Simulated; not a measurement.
## Ca3NbGa3Si2O14 — ⁹³Nb nuclear quadrupole resonance

Cell: a Materials Project structure (computed, not necessarily an observed phase), taken as it stands.

```
Ca Nb Ga Si O
1.0
     8.20440    0.00000    0.00000
    -4.10220    7.10521    0.00000
     0.00000    0.00000    5.03761
Ca Nb Ga Si O
3 1 3 2 14
Cartesian
  4.7088 0.0000 0.0000
  -2.3544 4.0779 0.0000
  1.7478 3.0273 0.0000
  0.0000 0.0000 0.0000
  2.0816 0.0000 2.5188
  -1.0408 1.8027 2.5188
  3.0614 5.3025 2.5188
  0.0000 4.7368 2.7376
  4.1022 2.3684 2.3000
  0.0000 4.7368 1.1258
  4.1022 2.3684 3.9118
  0.2456 1.6051 1.1935
  2.5893 6.5153 1.1935
  1.2673 1.0152 3.8442
  -2.8349 6.0900 1.1935
  4.3478 5.5001 3.8442
  6.6915 0.5899 3.8442
  3.2803 1.1051 1.5882
  5.6072 2.2883 1.5882
  -0.6831 3.3933 3.4494
  3.4191 3.7119 1.5882
  -0.8219 6.0002 3.4494
  1.5051 4.8169 3.4494
```

Atoms are numbered from 1 in the order listed; like atoms form one site, named after its first atom.

All values are calculated (DFT, r2SCAN, plane waves and PAW, scalar-relativistic, 500 eV cutoff, Γ-centred 3×3×5 k-points, Fermi–Dirac smearing 0.02 eV), not measured.

⁹³Nb: I = 9/2, Q = -320.0 mb (year-2017 value). Static lattice, zero field.

(1) The simulated lines lie at 1.48, 2.97, 4.45, 5.94 MHz. What are |C_Q|, η and |V_zz| at Nb?

## Answers

(1) For I = 9/2 and η = 0 the lines are |C_Q|/24 times 1, 2, 3 and 4; η shifts the lowest up most. Here |C_Q| = 35.6 MHz, η = 0.00 and |V_zz| = 4.61 × 10²¹ V/m². The calculation gives V_zz negative; the lines don't show the sign. The site has 6 O at 2.02 Å.

An axis of threefold or higher order runs through Nb, so V_zz lies along it and η is zero.

At this cell the r2SCAN pressure is -6 GPa, so with r2SCAN the cell would shrink if it were relaxed. The entry's cell may itself be off. The largest force is 0.6 eV/Å, so the atoms aren't at the calculated equilibrium and relaxing them would move these values. Without spin–orbit coupling (the program notes it for Nb) the gradients can shift by some per cent, and by up to a factor of two, as the program warns.

A run of the calculation behind this (23 atoms in its input) took 2.2 min on one thread of Arm Neoverse V1. The command was `dft run input.yaml --threads 1 --pin off --max-ram 2560MiB --backend cpu --events-out ev --progress --plain --runs-dir out`. The host was shared with other jobs. The program was a development build.
